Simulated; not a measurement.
# CaSe: from pressures at one cell to lattice constants

```yaml
crystal:
  lattice:
    - [0.00000, 2.95600, 2.95600]
    - [2.95600, 0.00000, 2.95600]
    - [2.95600, 2.95600, 0.00000]
  atoms:
    - { symbol: Ca, position: [0.00000, 0.00000, 0.00000] }
    - { symbol: Se, position: [0.50000, 0.50000, 0.50000] }
```

The cell is COD entry 1010880, as deposited and not checked against the literature; nothing was relaxed. It is an old determination, and later ones may differ.

All-electron LAPW, scalar-relativistic.

Settings: a Γ-centred 7×7×7 k mesh, Fermi–Dirac smearing of 0.02 eV, basis error target 0.25 meV/atom, no spin polarisation.

With PBE, a Birch–Murnaghan fit over five volumes gives V0 = 26.44 Å³/atom, B0 = 47.9 GPa and B0′ = 4.10. At the listed cell (25.83 Å³/atom) the functionals give these pressures:

| functional | P (GPa) |
| --- | --- |
| PBE | 1.17 |
| LDA | -3.12 |
| PBEsol | -1.10 |
| r²SCAN | 0.60 |

(1) Taking the stiffness at this cell, B = B0 + B0′P = 52.6 GPa, to hold for all functionals, estimate each one's zero-pressure volume for this shape.

## Answers

(1) Murnaghan's form from the cell, V0 = V (1 − B0′P/B)^(−1/B0′), gives LDA 24.50, PBEsol 25.31, r²SCAN 26.14 Å³/atom, against 26.44 for PBE; in length, LDA -2.5 %, PBEsol -1.4 %, r²SCAN -0.4 % from PBE. Each functional's own stiffness differs, by 20 to 30 % at times, and the shifts of volume are uncertain by as much.

Cost: 8 timed runs behind this (inputs of 2 atoms) needed 4.1 to 12 s of wall time each (median 5.2 s), on one thread of Arm Neoverse V1 or Intel Xeon 6975P-C (Granite Rapids). Launch command: `dft run input.yaml --threads 1 --pin off --max-ram 2048MiB --backend cpu --events-out ev --progress --plain --runs-dir out`. The hosts were shared with other jobs. The program was a development build.
